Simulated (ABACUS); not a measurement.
GaNi:

```xyz
2
Lattice="2.8860 0.0000 0.0000 0.0000 2.8860 0.0000 0.0000 0.0000 2.8860" Properties=species:S:1:pos:R:3 pbc="T T T"
Ga    0.0000    0.0000    0.0000
Ni    1.4430    1.4430    1.4430
```

```yaml
Program: ABACUS 3.10.1
Task: single point
Functional: PBE
Potentials_or_basis: PseudoDojo NC SR 0.4.1 PBE standard
Cutoff: 1361 eV
Density_cutoff: 5442 eV
Basis: DZP LCAO (the cutoffs set its grid)
k_mesh: 9 × 9 × 9
Occupations: fermi-dirac, width 0.05 eV
Spin: collinear spin, ferromagnetic start
Starting_moments: "[0.0, 1.0] μB"
```

On this cell: pressure 7.3 GPa; largest force zero by symmetry; net moment 0.00 μB per cell; band gap on the k mesh none (metal or under the smearing width).

The same run follows on a disturbed copy (atoms moved at random, drawn with an rms of 0.05 Å):

```
Ga Ni
1.0
     2.88600    0.00000    0.00000
     0.00000    2.88600    0.00000
     0.00000    0.00000    2.88600
Ga Ni
1 1
Direct
  0.99218 0.00288 0.00047
  0.51517 0.50223 0.50750
```

Task: What changes?

Result: The energy (extrapolated to zero smearing) moves by +7.0 meV/atom; pressure 7.7 GPa; largest force 0.402 eV/Å; net moment 0.00 μB per cell; band gap on the k mesh none (metal or under the smearing width).

Forces in eV/Å, atoms in the order of the input:
```
Ga   0.384 -0.011  0.120
Ni  -0.384  0.011 -0.120
```

Stress tensor (GPa, compression positive):
```
 7.51 -0.02  0.24
-0.02  7.84 -0.01
 0.24 -0.01  7.81
```

Caveats: the atomic orbitals were generated for these runs and aren't a published set; the basis of atomic orbitals isn't converged, which shifts pressures, moduli and gaps.

Time and hardware: of two timed runs behind this (PBE single point; inputs of 2 atoms), the shorter took 25 s of wall time and the longer 45 s, on 4 MPI ranks of Intel Xeon Platinum 8259CL (Skylake/Cascade Lake). Launch command: `OMP_NUM_THREADS=1 mpirun -np 4 abacus > log`. The hosts were shared with other jobs, which can slow a run.
